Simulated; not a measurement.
## LiRh3 under changes of volume

One of the cells (13.265 Å³/atom); the others are scaled copies at fixed shape and fractional positions:

```
Rh Li
1.0
    -1.33030    4.29470    2.32174
     1.33030   -4.29470    2.32174
     1.33030    4.29470   -2.32174
Rh Li
3 1
Direct
  0.49816 0.99816 0.50000
  0.06114 0.30567 0.75547
  0.55021 0.30567 0.24453
  0.98749 0.98749 0.00000
```

The cell comes from a database or a generator and needn't be the stable form of this composition.

| Item | Value |
| --- | --- |
| Program | unnamed code |
| Functional | PBE |
| Potentials or basis | built-in PAW |
| Cutoff | 420 eV (not typed: the program's choice for these potentials) |
| k mesh | 11 × 11 × 11 |
| Occupations | fermi-dirac, width 0.05 eV |
| Spin | no spin polarisation |

| volume (Å³/atom) | energy over the lowest point (meV/atom) | pressure (GPa) | largest force (eV/Å) |
| --- | --- | --- | --- |
| 12.469 | 58.34 | 18.9 | 0.148 |
| 12.734 | 31.83 | 13.4 | 0.098 |
| 12.999 | 13.88 | 8.5 | 0.053 |
| 13.265 | 3.56 | 4.2 | 0.041 |
| 13.530 | 0.00 | 0.3 | 0.045 |
| 13.795 | 2.47 | -3.1 | 0.061 |
| 14.061 | ? | ? | ? |

Question: What does the run at 14.061 Å³/atom give?

Answer: Energy over the lowest point 10.28 meV/atom; pressure -6.1 GPa; largest force 0.091 eV/Å.

Worked out: A Birch-Murnaghan fit of order 3 (a polynomial in V^(-2/3)) to the other rows has its minimum at 13.55 Å³/atom with B0 = V·E''(V) = 184 GPa and B' = 5.1 at fixed shape and positions, which overstates the stiffness. It gives 10.29 meV/atom at 14.061 Å³/atom, against the run's 10.28, and -dE/dV = -6.2 GPa, against -6.1.

Energies are extrapolated to zero smearing.

Cost: 7 timed runs behind this (PBE single point; inputs of 4 atoms) needed 13 to 20 s of wall time each (median 13 s), on 2 threads of Arm Neoverse V2. Launch command: `dft run input.yaml --threads 2 --pin off --max-ram 5120MiB --backend cpu --events-out ev --progress --plain --runs-dir out`. The hosts were shared with other jobs. The program was a development build.
